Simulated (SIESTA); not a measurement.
## ZnCdTe under changes of volume

One of the cells (26.917 Å³/atom); the others are scaled copies at fixed shape and fractional positions:

```
Te Cd Zn
1.0
     3.61040   -3.65713    0.00000
     3.61040    3.65713    0.00000
    -3.11474    0.00000    6.11573
Te Cd Zn
2 2 2
Direct
  0.95678 0.71488 0.77839
  0.71488 0.95678 0.27839
  0.43852 0.28241 0.57928
  0.28241 0.43852 0.07928
  0.04803 0.58281 0.39233
  0.58281 0.04803 0.89233
```

The cell comes from a database or a generator and needn't be the stable form of this composition.

```yaml
Program: SIESTA 5.4.2
Functional: LDA
Potentials_or_basis: PseudoDojo 0.4 standard (LDA files)
Basis: DZP (energy shift 0.003 Ry; two zetas on semicore shells)
Grid_cutoff: 800 Ry
Energy_shift: 0.003 Ry
k_mesh: 4 × 4 × 4
Occupations: fermi-dirac, width 0.05 eV
Spin: no spin polarisation
```

```tsv
volume (Å³/atom)	energy over the lowest point (meV/atom)	pressure (GPa)	largest force (eV/Å)
25.302	0.00	-2.9	0.249
25.840	11.36	-3.8	0.221
26.378	25.48	-4.6	0.196
26.917	42.01	-5.2	0.174
27.455	60.63	-5.8	0.154
27.993	?	?	?
28.532	103.09	-6.8	0.202
```

Question: What does the run at 27.993 Å³/atom give?

Answer: Energy over the lowest point 81.06 meV/atom; pressure -6.3 GPa; largest force 0.178 eV/Å.

Worked out: A Birch-Murnaghan fit of order 3 (a polynomial in V^(-2/3)) to the other rows has no minimum within the range. It gives 81.05 meV/atom at 27.993 Å³/atom, against the run's 81.06, and -dE/dV = -6.3 GPa, against -6.3.

Energies are extrapolated to zero smearing.

Caveats: short orbitals over semicore shells can move pressures by several GPa; the basis of atomic orbitals isn't converged, which shifts pressures, moduli and gaps.

Time and hardware: 7 timed runs behind this (LDA single point; inputs of 6 atoms) took 80 to 98 s of wall time each (median 88 s), on one thread of Intel Xeon Platinum 8488C (Sapphire Rapids). Launch command of the longest: `siesta ZnCdTe.fdf > ZnCdTe.out 2>&1`. The hosts were shared with other jobs.
